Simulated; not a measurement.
MgAl2C2: the effect of functional

MgAl2C2:

```
CELL_PARAMETERS angstrom
3.37700 0.00000 0.00000
-1.68850 2.92457 0.00000
0.00000 0.00000 5.81700
ATOMIC_POSITIONS crystal
Al 0.66667 0.33333 0.62270
Al 0.33333 0.66667 0.37730
Mg 0.00000 0.00000 0.00000
C 0.66667 0.33333 0.26540
C 0.33333 0.66667 0.73460
```

Alike in all runs:

| Item | Value |
| --- | --- |
| Program | unnamed code |
| Task | band structure |
| Potentials or basis | built-in PAW |
| k mesh | 7 × 7 × 4 |
| Occupations | fermi-dirac, width 0.05 eV |
| Spin | no spin polarisation |

| functional | cutoff | gap on the mesh (eV) | pressure (GPa) | largest force (eV/Å) |
| --- | --- | --- | --- | --- |
| LDA | 420 eV (not typed: the program's choice for these potentials) | 1.64 | -3.6 | 2.99 |
| PBE | 420 eV (not typed: the program's choice for these potentials) | 1.66 | 3.1 | 3.07 |
| PBEsol | 420 eV (not typed: the program's choice for these potentials) | 1.58 | 0.6 | 3.04 |
| RPBE | 420 eV (not typed: the program's choice for these potentials) | 1.67 | 6.2 | 3.10 |
| revPBE | 420 eV (not typed: the program's choice for these potentials) | 1.67 | 5.5 | 3.09 |
| BLYP | 420 eV (not typed: the program's choice for these potentials) | ? | ? | ? |
| r2SCAN | 500 eV (not typed: the program's choice for these potentials) | 2.06 | 0.5 | 3.12 |

Question: What does the run with functional BLYP give?

Answer: gap on the mesh 1.95 eV; pressure 5.1 GPa; largest force 3.12 eV/Å.

Caveats: forces of over 1 eV/Å show positions far from the minimum, so gaps and moduli don't describe the material at rest; the PAW data sets come from PBE, with cores solved anew for the run's functional, which leaves a small shift of forces and pressure (some runs); the k mesh misses the band edges, so the gap on the mesh is wider than the one along the path (some runs).

Wall time of the runs with 5 atoms in the input: PBE band structure, 2.8 s; RPBE band structure, 2.8 s; PBEsol band structure, 2.9 s; BLYP band structure, 3 s; LDA band structure, 3.9 s; revPBE band structure, 4 s; r2SCAN band structure, 7 s. They ran on 2 threads of Arm Neoverse V1. Launch command: `dft run input.yaml --threads 2 --pin off --max-ram 5632MiB --backend cpu --events-out ev --progress --plain --runs-dir out`. The times give a sense of scale, and aren't a controlled comparison. The hosts were shared with other jobs. The program was a development build.
